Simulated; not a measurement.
# Pressure against volume in NbC

It was relaxed at this level from a cell as deposited in COD.

These are results of an electronic-structure code, DFT PBE, scalar-relativistic, plane waves, PAW, not measurements. Settings of the last relaxation (2-atom cell): 420 eV, 22×22×22 k points, Gaussian smearing of 0.10 eV, no spin polarisation.

```cif
data_structure
_symmetry_space_group_name_H-M 'Fm-3m'
_symmetry_Int_Tables_number 225
_cell_length_a 4.4851
_cell_length_b 4.4851
_cell_length_c 4.4851
_cell_angle_alpha 90.000
_cell_angle_beta 90.000
_cell_angle_gamma 90.000
_cell_volume 90.22
loop_
_atom_site_label
_atom_site_type_symbol
_atom_site_symmetry_multiplicity
_atom_site_Wyckoff_symbol
_atom_site_fract_x
_atom_site_fract_y
_atom_site_fract_z
_atom_site_occupancy
Nb1 Nb 4 a 0.00000 0.00000 0.00000 1
C1 C 4 b 0.50000 0.00000 0.00000 1
```

The cell was set to several volumes, with shape and atoms relaxed at each where symmetry leaves them free. Pressure is positive in compression, and energies count from the lowest row. No row has a gap on its mesh.

| row | V (Å³/atom) | P (GPa) | ΔE (meV/atom) |
| --- | --- | --- | --- |
| 1 | 9.924 | 50.17 | 189.7 |
| 2 | 10.263 | 34.53 | 100.7 |
| 3 | 10.601 | ? | ? |
| 4 | 10.939 | 9.76 | 10.0 |
| 5 | 11.278 | 0.00 | 0.0 |
| 6 | 11.616 | -8.34 | 9.1 |
| 7 | 11.954 | -15.46 | 34.4 |
| 8 | 12.405 | -23.37 | 89.5 |

**Question.** Find B = −V·ΔP/ΔV from rows 4 and 6 and from rows 1 and 2, and from the two its slope B′ and its value B0 at zero pressure.

**Answer.** Rows 4 and 6 give −(10.939 + 11.616)/2 × (-8.34 − (9.76))/(11.616 − 10.939) = 301.5 GPa at a mean pressure of 0.71 GPa. Rows 1 and 2 give −(9.924 + 10.263)/2 × (34.53 − (50.17))/(10.263 − 9.924) = 465.7 GPa at a mean pressure of 42.35 GPa. So B′ = (465.7 − 301.5)/(42.35 − (0.71)) = 3.94 and B0 = 301.5 − 3.94 × (0.71) = 298.7 GPa. A third-order Birch–Murnaghan fit to all the energies gives B0 = 300.1 GPa and B′ = 4.2.

**Question.** Estimate the pressure and energy of row 3.

**Answer.** From row 5, V0 = 11.278 × (1 + (0.00)/298.7) = 11.278 Å³/atom. Murnaghan's form P = (B0/B′)·[(V0/V)^B′ − 1] gives (298.7/3.94) × [(11.278/10.601)^3.94 − 1] = 20.94 GPa; the computed pressure is 21.17 GPa, so the estimate is off by -0.23 GPa. The work of compression from row 4, with the mean of the two pressures, gives ΔE = 10.0 + (20.94 + 9.76)/2 × (10.939 − 10.601)/160.2 × 1000 = 42.4 meV/atom (1 eV/Å³ = 160.2 GPa); the computed value is 42.3 meV/atom.

All volumes keep the k mesh of the relaxed cell. A later test with randomly moved atoms came back to the same energy, though modes that don't fit the test's cell weren't probed.

Wall time of the runs with 2 atoms in the input, where recorded: PBE single point (7 runs), 4.5 to 6.1 s each; PBE cell relaxation, 38 s. They ran on one thread of Intel Xeon at 2.7 GHz. Launch command: `dft run input.yaml --threads 1 --pin off --max-ram 2560MiB --backend cpu --events-out ev --progress --plain --runs-dir out`. This isn't a like-for-like benchmark. The hosts were shared, and the program was a development build.
